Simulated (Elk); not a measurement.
## Eigenvalues along a path: LaS

```
cell (Å)
  0.0000 2.9270 2.9270
  2.9270 0.0000 2.9270
  2.9270 2.9270 0.0000
atom  nuclear charge  fractional position
  1  57.00  0.0000 0.0000 0.0000
  2  16.00  0.5000 0.5000 0.5000
```

The cell is entry 1539531 of the Crystallography Open Database, unrelaxed.

Computed with Elk 11.2.3 (with local patches); functional PBEsol, scalar-relativistic. Settings: a Γ-centred 9×9×9 k mesh, Fermi–Dirac smearing of 0.054 eV, R·Kmax = 7.5, lmax = 8, sphere radii La 2.94, S 2.31 bohr, no spin polarisation. Methods: all-electron APW+lo with Dirac cores.

This run: 0.4 electrons a cell added on a uniform background.

Spin–orbit coupling is left out of the bands (the Dirac cores keep it), which matters for the heavy atoms. Elk's basis wasn't converged run by run.

Path points, in fractions of the reciprocal vectors: Γ (0.000, 0.000, 0.000), X (0.500, 0.000, 0.500), U (0.625, 0.250, 0.625), K (0.375, 0.375, 0.750), L (0.500, 0.500, 0.500), W (0.500, 0.250, 0.750). The distance column jumps between branches of the path. Levels in eV from the Fermi level; bands 2 to 20, counted from the lowest band of the run. The gap is zero.

```
# k(1/Å) point b2 b3 b4 b5 b6 b7 b8 b9 b10 b11 b12 b13 b14 b15 b16 b17 b18 b19 b20
0.000 Γ -16.71 -16.71 -16.71 -14.28 -3.63 -3.63 -3.63 -0.20 -0.20 -0.20 0.81 0.81 1.01 1.17 1.95 1.95 1.95 2.37 2.37
0.153 - -16.81 -16.72 -16.72 -14.14 -4.05 -3.67 -3.67 -0.41 -0.01 -0.01 0.85 0.94 1.29 1.44 1.96 1.97 1.97 2.39 2.39
0.307 - -17.04 -16.76 -16.76 -13.84 -4.79 -3.74 -3.74 -0.85 0.49 0.49 0.95 1.07 1.50 1.98 2.02 2.02 2.02 2.46 2.46
0.460 - -17.26 -16.82 -16.82 -13.63 -5.26 -3.79 -3.79 -1.32 1.06 1.06 1.12 1.23 1.67 2.00 2.10 2.10 2.30 2.69 2.69
0.613 - -17.40 -16.88 -16.88 -13.64 -5.26 -3.79 -3.79 -1.73 1.30 1.36 1.44 1.44 1.78 2.05 2.16 2.16 2.62 3.23 3.23
0.767 - -17.45 -16.94 -16.94 -13.83 -4.83 -3.74 -3.74 -2.05 1.45 1.47 1.61 1.61 1.84 2.10 2.19 2.19 3.00 3.85 3.85
0.920 - -17.45 -16.98 -16.98 -14.06 -4.29 -3.69 -3.69 -2.25 1.53 1.55 1.69 1.69 1.87 2.16 2.21 2.21 3.36 4.18 4.18
1.073 X -17.44 -17.00 -17.00 -14.16 -4.03 -3.67 -3.67 -2.31 1.56 1.59 1.72 1.72 1.88 2.18 2.21 2.21 3.51 4.25 4.25
1.200 - -17.43 -17.06 -16.99 -14.08 -4.04 -3.88 -3.78 -2.10 1.53 1.58 1.71 1.71 1.88 2.00 2.20 2.63 3.67 4.08 4.17
1.326 - -17.38 -17.22 -16.96 -13.87 -4.33 -4.08 -4.06 -1.59 1.44 1.53 1.68 1.71 1.88 1.93 2.19 3.36 3.70 3.90 3.93
1.453 U -17.41 -17.32 -16.91 -13.60 -4.83 -4.40 -4.13 -0.90 1.27 1.45 1.64 1.71 1.88 1.90 2.20 3.30 3.59 3.83 4.31
2.110 K -17.41 -17.32 -16.91 -13.60 -4.83 -4.40 -4.13 -0.90 1.27 1.45 1.64 1.71 1.88 1.90 2.20 3.30 3.59 3.83 4.31
2.252 - -17.59 -17.22 -16.86 -13.32 -5.32 -4.73 -4.18 0.01 0.96 1.31 1.59 1.73 1.88 1.89 2.26 2.96 3.15 3.53 5.53
2.395 - -17.68 -17.12 -16.80 -13.14 -5.63 -4.95 -4.19 0.57 0.86 1.10 1.51 1.74 1.88 1.89 2.43 2.74 2.75 3.21 5.99
2.537 - -17.67 -17.01 -16.75 -13.10 -5.70 -5.00 -4.15 0.18 0.83 1.29 1.42 1.75 1.85 1.91 2.43 2.55 2.63 3.06 4.95
2.679 - -17.55 -16.90 -16.72 -13.24 -5.49 -4.87 -4.05 -0.13 0.52 1.25 1.32 1.72 1.79 1.93 2.22 2.35 2.54 2.81 4.25
2.822 - -17.34 -16.82 -16.71 -13.51 -5.04 -4.58 -3.91 -0.31 0.23 0.93 1.13 1.64 1.68 1.94 2.08 2.12 2.39 2.47 3.45
2.964 - -17.06 -16.76 -16.70 -13.85 -4.45 -4.18 -3.77 -0.35 -0.01 0.39 0.98 1.43 1.50 1.91 1.95 2.01 2.06 2.42 2.69
3.106 - -16.81 -16.72 -16.70 -14.15 -3.89 -3.80 -3.66 -0.27 -0.15 -0.04 0.87 1.03 1.28 1.29 1.96 1.97 1.97 2.38 2.42
3.248 Γ -16.71 -16.71 -16.71 -14.28 -3.63 -3.63 -3.63 -0.20 -0.20 -0.20 0.81 0.81 1.01 1.17 1.95 1.95 1.95 2.37 2.37
3.403 - -16.84 -16.71 -16.71 -14.13 -3.88 -3.78 -3.78 -0.24 -0.10 -0.10 1.00 1.00 1.30 1.31 1.96 1.97 1.97 2.39 2.45
3.558 - -17.14 -16.72 -16.72 -13.78 -4.47 -4.13 -4.13 -0.25 0.20 0.20 1.38 1.38 1.54 1.96 2.01 2.03 2.03 2.51 2.82
3.713 - -17.48 -16.74 -16.74 -13.37 -5.12 -4.52 -4.52 -0.10 0.61 0.61 1.61 1.61 1.73 1.96 2.14 2.14 2.39 3.12 3.61
3.868 - -17.77 -16.75 -16.75 -13.01 -5.68 -4.85 -4.85 0.23 1.03 1.03 1.70 1.70 1.83 1.96 2.37 2.37 2.47 3.76 4.70
4.023 - -17.95 -16.76 -16.76 -12.76 -6.05 -5.06 -5.06 0.65 1.29 1.29 1.74 1.74 1.88 1.97 2.47 2.70 2.70 3.85 5.83
4.178 L -18.02 -16.77 -16.77 -12.67 -6.19 -5.13 -5.13 0.87 1.36 1.36 1.75 1.75 1.89 1.97 2.43 2.90 2.90 3.75 6.61
4.304 - -17.99 -16.80 -16.78 -12.74 -6.10 -5.09 -5.06 0.82 1.28 1.36 1.72 1.75 1.89 1.95 2.45 2.74 2.95 4.01 6.37
4.431 - -17.90 -16.89 -16.81 -12.91 -5.86 -4.97 -4.86 0.66 1.04 1.39 1.66 1.74 1.89 1.92 2.45 2.55 3.15 4.39 5.87
4.557 - -17.77 -17.00 -16.86 -13.13 -5.57 -4.76 -4.61 0.45 0.71 1.47 1.61 1.73 1.89 1.89 2.43 2.45 3.47 4.33 5.21
4.684 - -17.61 -17.12 -16.95 -13.35 -5.32 -4.48 -4.36 0.26 0.40 1.55 1.60 1.72 1.87 1.88 2.42 2.43 3.83 3.96 4.53
4.810 - -17.42 -17.20 -17.08 -13.50 -5.17 -4.23 -4.19 0.15 0.19 1.62 1.63 1.71 1.84 1.88 2.44 2.44 3.62 3.99 4.16
4.937 W -17.25 -17.22 -17.22 -13.56 -5.12 -4.13 -4.13 0.12 0.12 1.65 1.65 1.70 1.83 1.87 2.45 2.45 3.48 3.78 4.28
5.071 - -17.31 -17.22 -17.14 -13.64 -4.93 -4.12 -4.07 -0.72 0.86 1.62 1.68 1.70 1.85 1.88 2.31 2.77 3.30 3.93 4.28
5.205 - -17.38 -17.13 -17.06 -13.86 -4.45 -4.08 -3.95 -1.48 1.32 1.60 1.69 1.70 1.88 1.90 2.25 3.01 3.34 4.03 4.26
5.339 - -17.42 -17.04 -17.01 -14.07 -4.05 -3.92 -3.77 -2.07 1.52 1.58 1.70 1.72 1.88 1.99 2.22 2.61 3.71 3.97 4.25
5.474 X -17.44 -17.00 -17.00 -14.16 -4.03 -3.67 -3.67 -2.31 1.56 1.59 1.72 1.72 1.88 2.18 2.21 2.21 3.51 4.25 4.25
```

Cost: the Elk run behind this (2 atoms in its input) took 15 s of wall time on one thread of Arm Neoverse V2. The command was `OMP_NUM_THREADS=1 elk`. The host was shared, so the time is rough.
